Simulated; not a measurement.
Level of theory: DFT PBE, scalar-relativistic, plane waves, PAW. Settings: cutoff 420 eV, Γ-centred meshes spaced at most about 0.3 Å⁻¹, and about 0.25 Å⁻¹ or finer for metals (2π included), Gaussian smearing. No spin polarisation.

All energies are static (0 K, no zero-point motion).

**Question.** Order these relaxed structures of BiBr3 by energy, lowest first, with the energy over the lowest of them.
A.

```
CELL_PARAMETERS angstrom
6.27824 0.00000 0.00000
-3.13912 5.43711 0.00000
0.00000 0.00000 3.73498
ATOMIC_POSITIONS crystal
Bi 0.00000 0.00000 0.50000
Br 0.50000 0.00000 0.50000
Br 0.00000 0.50000 0.50000
Br 0.50000 0.50000 0.50000
```

B.

```
CELL_PARAMETERS angstrom
4.77006 0.00000 0.00000
0.00000 4.77006 0.00000
0.00000 0.00000 4.77006
ATOMIC_POSITIONS crystal
Bi 0.00000 0.00000 0.00000
Br 0.00000 0.50000 0.50000
Br 0.50000 0.00000 0.50000
Br 0.50000 0.50000 0.00000
```

C.

```
CELL_PARAMETERS angstrom
0.00000 3.75712 3.75712
3.75712 0.00000 3.75712
3.75712 3.75712 0.00000
ATOMIC_POSITIONS crystal
Bi 0.00000 0.00000 0.00000
Br 0.50000 0.50000 0.50000
Br 0.25000 0.25000 0.25000
Br 0.75000 0.75000 0.75000
```

**Answer.** C (0 meV/atom), B (175 meV/atom), A (217 meV/atom). Forms: C BiF3 (D0_3) type, Fm-3m; B Pm-3m; A P6/mmm. Counting Br atoms around Bi (those within 1.25 times the shortest such distance or 1.15 times the sum of covalent radii, 1.27 where that leaves under three; a plus sign parts nearer from farther groups; the shortest distance is added where it exceeds 1.18 times the sum of covalent radii): C has Bi 8+6 from 3.3 Å; B has Bi 12 from 3.4 Å; A has Bi 6. All come from invented guesses. The lowest form computed isn't among them: it has space group C2/m (No. 12), 43.4 Å³/atom, is reached from a cell as deposited in COD and lies 0.58 eV/atom below the best shown.

These runs have no spin–orbit coupling, which can matter for Bi. Cells relaxed within their symmetry can be saddle points. Some types were kept out of the candidates beforehand, so the set may lack a known form.
